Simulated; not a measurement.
The following input was run with an electronic-structure code.

```yaml
crystal:
  lattice:
    - [3.491277091, 0.2022209382, -0.2022209382]
    - [0.2022209382, 3.491277091, 0.2022209382]
    - [-0.2022209382, 0.2022209382, 3.491277091]
  atoms:
    - { symbol: Sc, position: [0.5, 0.5, 0.5] }
    - { symbol: Al, position: [0.0, 0.0, 0.0] }
basis:
  ecutwfc: 420
kpoints:
  mp_grid: { grid: [12, 12, 12] }
hamiltonian:
  xc: pbe
scf:
  occupations: { method: gaussian, width: 0.1 }
output:
  forces: true
  stress: true
  eigenvalues: true
```

It can be run as
```bash
dft run input.yaml --threads 1 --pin off --backend cpu --events-out ev --progress --plain --runs-dir out  # memory cap (--max-ram) not shown
```

Level of theory: DFT PBE, scalar-relativistic, plane waves, PAW.

Part of what the program printed, abridged (iterations and final results):

```
SCF iter   1: F=—  HF=-2673.685568 eV  |F-HF|=—  |Δ(HF+E_count)|=         —  Δρ=3.49e-3  dr2=3.30e-3  ethr=1.77e-3  ⟨swp⟩=5.0  Hψ=11186  notcnv=0
SCF iter   2: F=—  HF=-2673.684901 eV  |F-HF|=—  |Δ(HF+E_count)|=   6.67e-4  Δρ=1.87e-3  dr2=9.42e-4  ethr=2.36e-5  ⟨swp⟩=1.3  Hψ=3699  notcnv=0
SCF iter   3: F=—  HF=-2673.684905 eV  |F-HF|=—  |Δ(HF+E_count)|=   3.67e-6  Δρ=7.15e-4  dr2=3.64e-4  ethr=6.73e-6  ⟨swp⟩=2.1  Hψ=2634  notcnv=0
SCF iter   4: F=—  HF=-2673.684809 eV  |F-HF|=—  |Δ(HF+E_count)|=   9.52e-5  Δρ=1.55e-4  dr2=9.67e-6  ethr=2.60e-6  ⟨swp⟩=2.4  Hψ=2972  notcnv=0
SCF iter   5: F=—  HF=-2673.684794 eV  |F-HF|=—  |Δ(HF+E_count)|=   1.53e-5  Δρ=2.52e-5  dr2=2.95e-7  ethr=6.91e-8  ⟨swp⟩=2.5  Hψ=3093  notcnv=0
SCF iter   6: F=-2673.684794 eV  HF=-2673.684794 eV  |F-HF|=2.26e-9  |Δ(HF+E_count)|=   3.44e-8  Δρ=3.37e-6  dr2=3.18e-9  ethr=7.14e-10  ⟨swp⟩=5.0  Hψ=8996  notcnv=0
SCF 1 converged in 6 iterations: F = -2673.684794 eV  dr2 = 3.18e-9
SCF converged after 6 iterations
Free energy (F): -2673.684794 eV
Harris-Foulkes:  -2673.684794 eV  (|F-HF|=2.26e-9)
Internal energy: -2673.679070 eV  (E = F + TS)
E sigma→0 (E₀):  -2673.681932 eV
Entropy (-TS):   -0.005724 eV (-2.862 meV/atom)
Fermi energy:    8.451763 eV
--- Per-component energies (eV) ---
  E_band       = -167.256434
  E_kinetic    = 282.612441
  E_local      = -958.603647  (includes V_loc(G=0)·N_el)
  E_nonlocal   = 93.848064
  E_hartree    = 346.154768
  E_xc         = -143.500494
  E_vxc        = -157.350439  (∫ρ·V_xc dr)
  E_paw        = -1423.076307  (= ΣΔE_a)
  E_vpaw       = -120.070947  (= ΣTr[D̂ρ^β])
  E_aug_tail   = 0.000007  (compensation charges beyond the density's cutoff)
  E_ewald      = -871.113902
  E_smearing   = -0.005724  (= −TS)
--- Forces (eV/Å), atoms counted from 1 ---
  atom   1  Sc     0.00000000     0.00000000     0.00000000
  atom   2  Al     0.00000000     0.00000000     0.00000000
--- Stress (GPa, compression-positive) ---
       -1.708130     -10.582825      10.582825
      -10.582825      -1.708130     -10.582825
       10.582825     -10.582825      -1.708130
  P = ⅓ Tr σ = -1.7081 GPa (-17.081 kbar)
--- Band table (eV; the first three rows and the last of 189) ---
  k-point 0: bands = ["-41.1502", "-19.7623", "-19.7358", "-19.7358", "0.5054", "8.1080", "8.1080", "10.3403", "10.9924", "10.9924", "11.7045"]
  k-point 1: bands = ["-41.1496", "-19.7649", "-19.7406", "-19.7352", "0.5984", "7.9981", "8.1445", "10.1558", "10.8220", "10.9291", "11.5742"]
  k-point 2: bands = ["-41.1480", "-19.7788", "-19.7468", "-19.7336", "0.8737", "7.5854", "8.2451", "9.7739", "10.5082", "10.9067", "11.2195"]
  k-point 188: bands = ["-41.1250", "-19.8352", "-19.8352", "-19.8233", "6.0984", "6.0984", "6.5966", "7.3689", "10.6429", "10.6429", "11.7787"]
```

The calculation finished and met its thresholds.

Run time: the PBE single point behind this (2 atoms in its input) took 5 s (wall time) on one thread (processor not recorded). The program was a development build.
